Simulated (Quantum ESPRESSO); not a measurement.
The system is CrB2.

```xyz
3
Lattice="2.9700 0.0000 0.0000 -1.4850 2.5721 0.0000 0.0000 0.0000 3.0700" Properties=species:S:1:pos:R:3 pbc="T T T"
Cr    0.0000    0.0000    0.0000
B     1.4850    0.8574    1.5350
B     0.0000    1.7147    1.5350
```

Base run:

| Quantity | Value |
| --- | --- |
| Program | Quantum ESPRESSO 7.5 |
| Functional | PBEsol |
| Potentials or basis | GBRV 1.5 PBEsol |
| Cutoff | 612 eV |
| Density cutoff | 4898 eV |
| k mesh | 10 × 10 × 9 |
| Occupations | fermi-dirac, width 0.05 eV |
| Spin | collinear spin, ferromagnetic start |
| Starting moments | [3.0, 0.0, 0.0] μB |

Its results: band gap on the k mesh none (metal or under the smearing width); pressure -10.7 GPa; net moment 1.23 μB per cell; site moments Cr +1.16; B -0.01 μB.

The run is repeated on the same cell with these changes: hubbard terms from none to Cr d U = 1 eV. What comes out?

Band gap on the k mesh none (metal or under the smearing width); pressure -3.6 GPa; net moment 1.89 μB per cell; site moments Cr +1.85; B -0.04 μB.

Caveats: a cell with one magnetic atom can't hold antiferromagnetic order, which such compounds often take; the U is typed as a test and isn't derived for this compound (some runs).

Wall time of the runs with 3 atoms in the input: PBEsol+U single point, 21 s; PBEsol single point, 22 s. They ran on 2 MPI ranks of Arm Neoverse V1. Launch command: `OMP_NUM_THREADS=1 mpirun -n 2 pw.x -nk 2 -in pw.in > pw.out`. The times give a sense of scale, and aren't a controlled comparison. The hosts were shared with other jobs, which can slow a run.
